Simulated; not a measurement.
# LiPN$_{2}$ in the program, settings compared

Run with:

```bash
dft run input.yaml --threads 1 --pin off --max-ram 2560MiB --backend cpu --events-out ev --progress --plain --runs-dir out
```

input.yaml:

```yaml
crystal:
  lattice:
    - [0.0, 4.580117, 0.0]
    - [4.580117, 0.0, 0.0]
    - [2.290058, 2.290058, -3.562981]
  atoms:
    - { symbol: "N", position: [0.375, 0.2949, 0.75] }
    - { symbol: "N", position: [0.7051, 0.125, 0.25] }
    - { symbol: "N", position: [0.875, 0.9551, 0.75] }
    - { symbol: "N", position: [0.0449, 0.625, 0.25] }
    - { symbol: P, position: [0.0, 0.0, 0.0] }
    - { symbol: P, position: [0.75, 0.25, 0.5] }
    - { symbol: Li, position: [0.5, 0.5, 0.0] }
    - { symbol: Li, position: [0.25, 0.75, 0.5] }
  symmetry: { tolerance: 0.0003 }
kpoints:
  mp_grid: { grid: [5, 5, 5], shift: [0, 0, 0] }
magnetization:
  spin_polarized: false
scf:
  occupations: { method: fermi_dirac }
hamiltonian:
  pseudopotentials: { kind: paw }
  xc: pbe
basis:
  ecutwfc: 420
output:
  forces: true
  stress: true
  eigenvalues: true
  write_density: true
  write_potential: true
  elf: true
  volumetric_format: npy
```

Origin of the cell: a database entry, scaled a little.

The smearing width isn't typed, so it takes its default of 0.1 eV.

Output of this run (shortened):

```
SCF iter   1: F=—  HF=-3463.063759 eV  Δρ=2.22e-3  dr2=2.21e-3  defer=3
SCF iter   2: F=—  HF=-3463.064959 eV  Δρ=9.53e-4  dr2=2.26e-4  defer=4
SCF iter   3: F=—  HF=-3463.065353 eV  Δρ=3.59e-4  dr2=2.93e-5  defer=4
SCF iter   4: F=—  HF=-3463.065439 eV  Δρ=4.32e-5  dr2=5.28e-7  defer=4
SCF iter   5: F=-3463.065439 eV  HF=-3463.065439 eV  Δρ=8.74e-6  dr2=3.46e-8  defer=4
SCF iter   6: F=-3463.065439 eV  HF=-3463.065439 eV  Δρ=9.24e-7  dr2=4.80e-10
SCF 1 converged in 6 iterations: F = -3463.065439 eV  dr2 = 4.80e-10
SCF converged after 6 iterations
Free energy (F): -3463.065439 eV
Harris-Foulkes:  -3463.065439 eV  (|F-HF|=2.67e-10)
Internal energy: -3463.065439 eV  (E = F + TS)
E sigma→0 (E₀):  -3463.065439 eV
Fermi energy:    8.896285 eV
--- Per-component energies (eV) ---
  E_band       = -143.808760
  E_kinetic    = 739.809701
  E_local      = -1234.824891  (includes V_loc(G=0)·N_el)
  E_nonlocal   = 178.255252
  E_hartree    = 379.131901
  E_xc         = -393.929299
  E_vxc        = -466.801355  (∫ρ·V_xc dr)
  E_paw        = -1691.050759  (= ΣΔE_a)
  E_vpaw       = -118.511745  (= ΣTr[D̂ρ^β])
  E_aug_tail   = 0.000444  (compensation charges beyond the density's cutoff)
  E_ewald      = -1440.457787
  E_smearing   = -0.000000  (= −TS)
  Σ components = -3463.065439   (vs F -3463.065439, Δ=0.00e0)
--- Forces (eV/Å), atoms counted from 1 ---
  atom   1  N      0.074111    -0.000000    -0.000000
  atom   2  N      0.000000    -0.074111     0.000000
  atom   3  N     -0.074111     0.000000     0.000000
  atom   4  N     -0.000000     0.074111    -0.000000
  atom   5  P     -0.000000     0.000000     0.000000
  atom   6  P     -0.000000     0.000000     0.000000
  atom   7  Li    -0.000000     0.000000    -0.000000
  atom   8  Li    -0.000000     0.000000    -0.000000
  max |Σ_I F_I| component: 1.80e-16 eV/Å
--- Stress (GPa, compression-positive) ---
        2.208991       0.000000       0.000000
        0.000000       2.208991       0.000000
        0.000000       0.000000       4.561505
  P = ⅓ Tr σ = 2.9932 GPa (29.932 kbar)
```

The same input was run again with these changes:

1. `magnetization` { spin_polarized: false } → { spin_polarized: true } (starts: small); typed moments: N1 0.2, N2 0.2, N3 0.2, N4 0.2, P5 0.2, P6 0.2, Li7 0.2, Li8 0.2
2. `hamiltonian.dispersion` default → d3bj
3. `scf.occupations.method` fermi_dirac → methfessel_paxton; `scf.occupations.width` default → 0.005
4. `scf.mixing.preconditioner` default → resta; `scf.algorithm` default → density_mixing

```tsv
run	end	SCF iterations	P (GPa)	max force component (eV/Å)	moment (μB)	ΔE(σ→0) (meV/atom)
base	converged	6	2.99	0.074	–	0
1	converged	13	2.99	0.074	0.00	0.00
2	converged	6	-1.71	0.083	–	–
3	converged	5	2.99	0.074	–	0.00
4	converged	6	2.99	0.074	–	0.00
```

Energies are compared only where functional, datasets, charge and starting cell are the same.

Run 1: a starting moment was lost.

Time of the base run: 6.2 s on 1 thread of Arm Neoverse V1, on a shared host, peak memory 0.3 GiB, from the program's own first density.
